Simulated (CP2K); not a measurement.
The system is SiO2.

```
CELL_PARAMETERS angstrom
4.91656 0.00000 0.00000
-2.45828 4.25786 0.00000
0.00000 0.00000 5.43163
ATOMIC_POSITIONS crystal
Si 0.46880 0.00000 0.66667
Si 0.53120 0.53120 0.00000
Si 0.00000 0.46880 0.33333
O 0.73144 0.14454 0.45218
O 0.85546 0.58690 0.11885
O 0.41310 0.26856 0.78551
O 0.26856 0.41310 0.21449
O 0.58690 0.85546 0.88115
O 0.14454 0.73144 0.54782
```

The cell comes from a database or a generator and needn't be the stable form of this composition.

Base run:

- Program: CP2K 2026.2
- Functional: SCAN
- Potentials or basis: POTENTIAL_UZH Si GTH-SCAN-q4, O GTH-SCAN-q6; TZVP-MOLOPT-SCAN-GTH basis
- Density cutoff: 11565 eV
- k mesh: 6 × 6 × 5
- Occupations: fermi-dirac, width 0.1 eV
- Spin: no spin polarisation

Its results: pressure -1.0 GPa; largest force 0.134 eV/Å.

Problem. The run is repeated on the same cell with these changes: functional from SCAN to TASK; occupations from fermi-dirac, width 0.1 eV to fermi-dirac, width 0.0259 eV. What comes out?

Solution. Pressure 3.0 GPa; largest force 0.063 eV/Å.

Caveats: the basis of atomic orbitals isn't converged, which shifts pressures, moduli and gaps; the potentials were made for another functional, which shifts forces and pressure (some runs).

Wall times with 9 atoms in the input: TASK band structure, 53 s; SCAN band structure, 56 s. They ran on 3 MPI ranks of Arm Neoverse V2. Launch command: `OMP_NUM_THREADS=1 mpirun -n 3 cp2k.psmp -i sio2_bands.inp -o sio2_bands.out`. The times give a sense of scale, and aren't a controlled comparison. The hosts were shared, so the times are rough.
